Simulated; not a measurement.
Runs of the program on YSb. It takes space group Fm-3m (No. 225, cubic). The conventional cell has a = 6.190 Å, b = 6.190 Å, c = 6.190 Å, α = 90.00°, β = 90.00°, γ = 90.00°. Sb (site symmetry m-3m) has 6 Y at 3.10 Å as nearest neighbours. Y (site symmetry m-3m) has 6 Sb at 3.10 Å as nearest neighbours.

| task | level | cell | k mesh | mesh quality | gap on the mesh (eV) | pressure (GPa) | relaxed volume (Å³/atom) |
| --- | --- | --- | --- | --- | --- | --- | --- |
| relaxation of cell and atoms | PBE+D3(BJ)-ATM | relaxed | 8 × 8 × 8 | not flagged | none | 0.0 | 28.86 |
| projected density of states | HSE06 | as given | 4 × 4 × 4 | coarse | none | (a) | - |
| relaxation of cell and atoms | PBE+D4 | relaxed | 8 × 8 × 8 | not flagged | none | 0.0 | 28.86 |
| projected density of states | PBEsol | as given | 4 × 4 × 4 | coarse | none | -2.0 | - |
| relaxation of cell and atoms | PBE+D3(BJ) | relaxed | 8 × 8 × 8 | not flagged | none | 0.0 | 28.73 |

Alike in all rows: potentials or basis built-in PAW; no spin polarisation; cutoff (eV) 420; smearing fermi-dirac 0.05 eV.

Task: Estimate the missing entries.

Result: (a) -0.1.

Caveats: some runs use coarse meshes; the plane-wave basis is chosen anew once the cell has moved, so the energies of steps on either side of that aren't comparable (some runs); pairwise dispersion overbinds metals, which lowers pressure and volume (some runs); the PAW data sets come from PBE, with cores solved anew for the run's functional, which leaves a small shift of forces and pressure (some runs); the thresholds are loose for stress (some runs).

A k mesh can miss the band edges, and the runs leave out spin-orbit coupling on Sb, Y.

A gap of «none» marks a metal or a gap under the smearing width.

Run times: 5 timed runs behind this (inputs of 2 atoms) took 1 to 12 s of wall time each (median 5.3 s), on 2 threads of Arm Neoverse V1. For example: PBE+D4 cell relaxation, 5.3 s; PBE+D3(BJ) cell relaxation, 5.3 s. Launch command: `dft run input.yaml --threads 2 --pin off --max-ram 5632MiB --backend cpu --events-out ev --progress --plain --runs-dir out`. This isn't a like-for-like benchmark. The hosts were shared, and the program was a development build.
